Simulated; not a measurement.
Before relaxation, 1 CHF3 a cell, tilted, over a top N site (NbN, Fm-3m (No. 225), (1 0 0) face):

```yaml
crystal:
  lattice:
    - [6.20116, 0.00000, 0.00000]
    - [0.00000, 6.20116, 0.00000]
    - [0.00000, 0.00000, 24.32748]
  atoms:
    - { symbol: Nb, position: [0.50000, 0.50000, 0.32885] }
    - { symbol: Nb, position: [0.50000, 0.00000, 0.32885] }
    - { symbol: Nb, position: [0.00000, 0.50000, 0.32885] }
    - { symbol: Nb, position: [0.00000, 0.00000, 0.32885] }
    - { symbol: N, position: [0.25000, 0.25000, 0.32885] }
    - { symbol: N, position: [0.25000, 0.75000, 0.32885] }
    - { symbol: N, position: [0.75000, 0.25000, 0.32885] }
    - { symbol: N, position: [0.75000, 0.75000, 0.32885] }
    - { symbol: Nb, position: [0.75000, 0.75000, 0.42047] }
    - { symbol: Nb, position: [0.75000, 0.25000, 0.42047] }
    - { symbol: Nb, position: [0.25000, 0.75000, 0.42047] }
    - { symbol: Nb, position: [0.25000, 0.25000, 0.42047] }
    - { symbol: N, position: [0.50000, 0.50000, 0.41743] }
    - { symbol: N, position: [0.50000, 0.00000, 0.41743] }
    - { symbol: N, position: [0.00000, 0.50000, 0.41743] }
    - { symbol: N, position: [0.00000, 0.00000, 0.41743] }
    - { symbol: Nb, position: [0.00000, 0.00000, 0.50479] }
    - { symbol: Nb, position: [0.00000, 0.50000, 0.50479] }
    - { symbol: Nb, position: [0.50000, 0.00000, 0.50479] }
    - { symbol: Nb, position: [0.50000, 0.50000, 0.50479] }
    - { symbol: N, position: [0.75000, 0.75000, 0.51682] }
    - { symbol: N, position: [0.75000, 0.25000, 0.51682] }
    - { symbol: N, position: [0.25000, 0.75000, 0.51682] }
    - { symbol: N, position: [0.25000, 0.25000, 0.51682] }
    - { symbol: F, position: [0.54786, 0.05203, 0.64016] }
    - { symbol: C, position: [0.56977, 0.84355, 0.65939] }
    - { symbol: F, position: [0.59230, 0.84673, 0.71588] }
    - { symbol: F, position: [0.75000, 0.75000, 0.63603] }
    - { symbol: H, position: [0.42455, 0.74872, 0.64822] }
```

These are results of DFT PBE+D3(BJ), scalar-relativistic, plane waves, PAW, not measurements. Settings: cutoff 420 eV, Γ-centred mesh 3×3×1 on the computed 29-atom cell, Gaussian smearing of 0.10 eV; no spin polarisation. A dipole correction removes the field between periodic images along c.

Atoms 1, 2, 3, 4, 5, 6, 7, 8 (counted from 1) are held. The cell is fixed. Force threshold 0.04 eV/Å.

```
step E − E_final (eV) largest force (eV/Å)
   1             0.613                 1.425
   2             0.523                 0.740
   3             0.497                 0.222
   4             0.468                 0.187
   5             0.428                 0.260
   6             0.370                 0.224
   7             0.359                 0.500
   8             0.342                 0.371
   9             0.330                 0.220
  10             0.287                 0.254
  11             0.132                 0.436
  12             0.431                 1.485
  13             0.058                 0.397
  14             0.022                 0.209
  15             0.012                 0.063
  16             0.010                 0.046
  17             0.008                 0.024
  18             0.007                 0.038
  19             0.006                 0.172
  20             0.005                 0.082
  21             0.003                 0.025
  22             0.003                 0.202
  23             0.001                 0.091
  24             0.000                 0.040
  25             0.000                 0.040
```

Problem. What is the final structure?

Solution.
```yaml
crystal:
  lattice:
    - [6.20116, 0.00000, 0.00000]
    - [0.00000, 6.20116, 0.00000]
    - [0.00000, 0.00000, 24.32748]
  atoms:
    - { symbol: Nb, position: [0.50000, 0.50000, 0.32885] }
    - { symbol: Nb, position: [0.50000, 0.00000, 0.32885] }
    - { symbol: Nb, position: [0.00000, 0.50000, 0.32885] }
    - { symbol: Nb, position: [0.00000, 0.00000, 0.32885] }
    - { symbol: N, position: [0.25000, 0.25000, 0.32885] }
    - { symbol: N, position: [0.25000, 0.75000, 0.32885] }
    - { symbol: N, position: [0.75000, 0.25000, 0.32885] }
    - { symbol: N, position: [0.75000, 0.75000, 0.32885] }
    - { symbol: Nb, position: [0.77750, 0.74914, 0.41563] }
    - { symbol: Nb, position: [0.72188, 0.24847, 0.41570] }
    - { symbol: Nb, position: [0.22607, 0.74885, 0.42020] }
    - { symbol: Nb, position: [0.27381, 0.24875, 0.42018] }
    - { symbol: N, position: [0.50048, 0.52802, 0.41655] }
    - { symbol: N, position: [0.49972, 0.96947, 0.41645] }
    - { symbol: N, position: [0.99919, 0.46982, 0.41672] }
    - { symbol: N, position: [0.99971, 0.02789, 0.41664] }
    - { symbol: Nb, position: [0.00978, 0.99241, 0.50198] }
    - { symbol: Nb, position: [0.00944, 0.50642, 0.50208] }
    - { symbol: Nb, position: [0.48941, 0.00672, 0.50224] }
    - { symbol: Nb, position: [0.48905, 0.49187, 0.50171] }
    - { symbol: N, position: [0.75273, 0.74890, 0.51009] }
    - { symbol: N, position: [0.74651, 0.24960, 0.50960] }
    - { symbol: N, position: [0.25599, 0.74853, 0.51887] }
    - { symbol: N, position: [0.24167, 0.24984, 0.51769] }
    - { symbol: F, position: [0.52542, 0.01362, 0.61281] }
    - { symbol: C, position: [0.44858, 0.84431, 0.64395] }
    - { symbol: F, position: [0.35734, 0.92849, 0.68907] }
    - { symbol: F, position: [0.61897, 0.72345, 0.65887] }
    - { symbol: H, position: [0.33251, 0.75153, 0.61928] }
```

The end is the local minimum or symmetric point that this start leads to. The slab is only 4.4 Å thick, so the energy isn't converged with thickness.

Spin polarisation was left out, and a magnetic state may lie lower.

Cost: 1 run of about 12 core-minutes, on AMD EPYC 9R45 (Zen 5) (shared hosts).